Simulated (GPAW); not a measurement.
The system is KBr.

```
Br K
1.0
     0.00000    3.30000    3.30000
     3.30000    0.00000    3.30000
     3.30000    3.30000    0.00000
Br K
1 1
Direct
  0.50000 0.50000 0.50000
  0.00000 0.00000 0.00000
```

| Property | Result |
| --- | --- |
| Program | GPAW 26.7.0 |
| Task | relaxation of cell and atoms |
| Functional | PBEsol |
| Dispersion | D3(BJ)+ATM |
| Potentials or basis | PAW data sets generated in the run's folder for this functional |
| Cutoff | 600 eV |
| Basis | pw |
| k mesh | 7 × 7 × 7 |
| Occupations | fermi-dirac, width 0.05 eV |
| Spin | no spin polarisation |

At the start: pressure -1.2 GPa; volume 35.94 Å³/atom.

**Question.** How do energy, volume and symmetry change on relaxing?

**Answer.** Over 4 steps the energy falls by 11.0 meV/atom and the volume is 33.21 Å³/atom (-7.6 %); space group Fm-3m (No. 225, to 0.05 Å).

Step by step:
| step | energy change (eV) | largest force (eV/Å) | pressure (GPa) | volume (Å³) |
| --- | --- | --- | --- | --- |
| 1 | 0.0000 | 0.0000 | -1.20 | 71.87 |
| 2 | -0.0030 | 0.0000 | -1.13 | 71.46 |
| 3 | -0.0216 | 0.0000 | 0.18 | 65.70 |
| 4 | -0.0220 | 0.0000 | -0.02 | 66.41 |

Final structure:
```xyz
2
Lattice="0.0000 3.2142 3.2142 3.2142 0.0000 3.2142 3.2142 3.2142 0.0000" Properties=species:S:1:pos:R:3 pbc="T T T"
Br    3.2142    3.2142    3.2142
K     0.0000    0.0000    0.0000
```

Caveat: the real-space grid changes only in steps as the cell moves.

The GPAW run behind this (2 atoms in its input) took 61 s of wall time on one thread of Arm Neoverse V1. The host was shared with other jobs, which can slow a run.
